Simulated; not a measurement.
TiAu: equation of state with PBE0

Crystal: TiAu.

```
Au Ti
1.0
     3.25400    0.00000    0.00000
     0.00000    3.25400    0.00000
     0.00000    0.00000    3.25400
Au Ti
1 1
Direct
  0.00000 0.00000 0.00000
  0.50000 0.50000 0.50000
```

Measurements of this composition are mostly on another form, of space group No. 51.

| Item | Value |
| --- | --- |
| Program | unnamed code |
| Task | equation of state |
| Functional | PBE0 |
| Potentials or basis | built-in PAW |
| Cutoff | 420 eV |
| Density cutoff | 1680 eV |
| k mesh | 6 × 6 × 6 |
| Occupations | fermi-dirac, width 0.05 eV |
| Spin | no spin polarisation |

```
Equilibrium volume                      : 16.99 Å³/atom
Bulk modulus                            : 160 GPa
Pressure derivative of the bulk modulus : 4.6 (rough: it moves with the points fitted)
```

Energy against volume, from the lowest point:
| volume (Å³/atom) | energy (meV/atom) |
| --- | --- |
| 16.194 | 20.03 |
| 16.538 | 5.90 |
| 16.883 | 0.00 |
| 17.228 | 1.49 |
| 17.572 | 8.96 |
| 17.917 | 22.47 |
| 18.261 | 41.16 |

All runs of the series together: 3.4 min on 2 threads of AMD EPYC 7R13 Processor (Zen 3), with other jobs on the host.

Caveat: the PAW data sets were made with another functional, which shifts forces and pressure a little. Spin-orbit coupling is left out, which matters for the levels of Au.
